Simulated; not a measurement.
A 4-atom cell of KNaCl2 (R-3m) from a materials database, relaxed with r2SCAN in a plane-wave code: space group R-3m (No. 166), trigonal; a = 4.187 Å, c = 20.833 Å in the conventional setting, 26.35 Å³ an atom. K has 6 Cl at 3.09 Å; Na has 6 Cl at 2.87 Å; Cl has 3 Na at 2.87 Å and 3 K at 3.09 Å. The primitive cell holds 4 atoms in 105.41 Å³. The values are computed, spin-unpolarised, and not measurements.

Computed values: HSE06 (6×6×6) gives a least gap of 6.44 eV, direct. PBEsol's static dielectric constant, on its own cell and averaged over directions, is 5.8.

Question: What is the density?

Answer: The cell holds 1 K, 1 Na, 2 Cl: M = 1×39.098 + 1×22.990 + 2×35.450 = 132.99 u in V = 105.41 Å³. ρ = 1.66054 × M/V = 1.66054 × 132.99/105.41 = 2.095 g/cm³, for the static r2SCAN lattice.

Question: At what wavelength does absorption set in by HSE06, excitons left aside?

Answer: λ = 1239.84 eV nm/E: 193 nm for the least gap. That lies in the ultraviolet, so by this gap the crystal is transparent to visible light.

Question: As a gate dielectric 2 nm thick, what equivalent oxide thickness and capacitance would it have, with 3.9 for amorphous SiO₂?

Answer: EOT = t × 3.9/κ = 2 × 3.9/5.8 = 1.34 nm; C/A = ε₀κ/t = 8.854 × 5.8/2 = 25.7 fF/µm². This takes the ideal crystal's mean κ, without interface layers.

Timing: 7 timed runs behind this took 3.4 s to 10 min of wall time each (median 8.9 s), on 2 threads of Arm Neoverse V2. Of these: PBE band structure, 4.4 s; PBE relaxation, 8.9 s; r2SCAN relaxation, 25 s; HSE06 single point, 10 min. The times give a sense of scale, and aren't a controlled comparison. The hosts were shared with other jobs. The program was a development build.
